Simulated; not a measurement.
Input and command of a calculation (plane waves; scalar-relativistic PAW potentials unless the input names others):

```yaml
crystal:
  lattice:
    - [6.9242662661, 0.0, 0.0]
    - [0.0, 7.0655778226, 0.0]
    - [0.0, 0.0, 3.6444907344]
  atoms:
    - { symbol: Zr, position: [0.174478644, 0.674478644, 0.5] }
    - { symbol: Zr, position: [0.825521356, 0.325521356, 0.5] }
    - { symbol: Zr, position: [0.325521356, 0.174478644, 0.5] }
    - { symbol: Zr, position: [0.674478644, 0.825521356, 0.5] }
    - { symbol: Zr, position: [0.0, 0.0, 0.0] }
    - { symbol: Zr, position: [0.5, 0.5, 0.0] }
    - { symbol: Si, position: [0.6223900172, 0.1223900172, 0.0] }
    - { symbol: Si, position: [0.3776099828, 0.8776099828, 0.0] }
    - { symbol: Si, position: [0.8776099828, 0.6223900172, 0.0] }
    - { symbol: Si, position: [0.1223900172, 0.3776099828, 0.0] }
basis:
  ecutwfc: 420
kpoints:
  mp_grid: { grid: [6, 6, 12] }
  KSPACING: 60
hamiltonian:
  xc: pbesol
scf:
  occupations: { method: gaussian, width: 0.15 }
  max_iter: 50
output:
  forces: true
  eigenvalues: true
  stress: true
```

```bash
dft run input.yaml --threads 2 --pin off --max-ram 5120MiB --backend cpu --events-out ev --progress --plain --runs-dir out
```

Task: What will the program do with this input?

Result: The program refuses it, because of a keyword of another program (kpoints.KSPACING: not typed → 60). Without that key it is accepted.

Abridged log:
```
Error: YAML parse error: error: line 21 column 3: unknown field `KSPACING`, expected one of mp_grid, list, band_path, initial_grid, further_shifts
  --> <input>:21:3
   |
19 | kpoints:
20 |   mp_grid: { grid: [6, 6, 12] }
21 |   KSPACING: 60
   |   ^ unknown field `KSPACING`, expected one of mp_grid, list, band_path, initial_grid, further_shifts
22 | hamiltonian:
23 |   xc: pbesol
   |
```